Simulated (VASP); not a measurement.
# MoTe₂, self-consistent run: which settings are enough?

MoTe₂, slab, 9 atoms in the cell. AM05; PAW potentials Te, Mo_sv (PBE set). VASP 6.6.1.

Wanted: energy within 1 meV/atom.

POSCAR:
```
Te2Mo
1.0
    3.5181997507      0.0000000000      0.0000000000
   -1.7590998754      3.0468503598      0.0000000000
    0.0000000000      0.0000000000     32.5787888000
Te Mo
6 3
Direct
    0.6666666667      0.3333333334      0.2302111366
    0.6666666667      0.3333333334      0.3408717515
    0.3333333333      0.6666666666      0.4446696926
    0.3333333333      0.6666666666      0.5553303074
    0.6666666667      0.3333333334      0.6591282485
    0.6666666667      0.3333333334      0.7697888634
    0.3333333333      0.6666666666      0.2855414441
    0.6666666667      0.3333333334      0.5000000000
    0.3333333333      0.6666666666      0.7144585559
```

## Way to the ground state

| Way to the ground state | Energy less reference (meV/atom) |
|---|---|
| PBE orbitals, then damped steps (TIME 0.2) (time of both runs) | 0.0 |
| PBE orbitals, then all bands at once (ALGO All, ISEARCH 1) (time of both runs) | 14.1 |
| plain run (ALGO Normal) | no result |
| PBE orbitals, then ALGO Normal | crashed |
| ALGO Fast | no result |
| all bands at once from scratch | no result |
| PBE orbitals, then damped steps (TIME 0.5) (time of both runs) | no result |
| linear mixing | crashed |
| slow linear mixing | crashed |
| more empty bands | crashed |

Chosen: PBE orbitals, then damped steps (TIME 0.2) (time of both runs).

VASP's message with PBE orbitals, then ALGO Normal: ERROR FEXCP: supplied Exchange-correletion table is too small, maximal index : 3977.

VASP's message with linear mixing: ERROR FEXCP: supplied Exchange-correletion table is too small, maximal index : 7567.

VASP's message with slow linear mixing: EDDAV: Call to ZHEGV failed. Returncode = 12 2 16.

## The input

INCAR.step1:
```
ALGO = Normal ; DIPOL = 0.5 0.5 0.500
EDIFF = 1E-5 ; EFERMI = MIDGAP
ENCUT = 450 ; GGA = PE
GGA_COMPAT = False ; IDIPOL = 3
ISIF = 0 ; ISMEAR = 0
LASPH = True ; LCHARG = True
LDIPOL = True ; LREAL = False
LWAVE = True ; NELM = 100
NELMDL = -8 ; PREC = Accurate
SIGMA = 0.03
```

INCAR.step2, as INCAR.step1 but for:
```
- ALGO = Normal
- EDIFF = 1E-5
- GGA = PE
- LCHARG = True
- LWAVE = True
+ ALGO = Damped
+ EDIFF = 1E-6
+ GGA = AM
+ ISTART = 1
+ LCHARG = False
+ LWAVE = False
+ TIME = 0.2
```

KPOINTS:
```
k-points
0
Gamma
  6 6 1
```

Commands (each step's output is kept before the next begins):
```
cat potpaw_PBE.64/Te/POTCAR potpaw_PBE.64/Mo_sv/POTCAR > POTCAR
cp INCAR.step1 INCAR
mpirun -np 1 vasp_std > vasp.out
cp INCAR.step2 INCAR
mpirun -np 1 vasp_std > vasp.out
```

The chosen input took VASP 6.6.1 693 s on 1 core (Intel Xeon Platinum 8259CL @ 2.50GHz (Skylake/Cascade Lake)), a shared host.
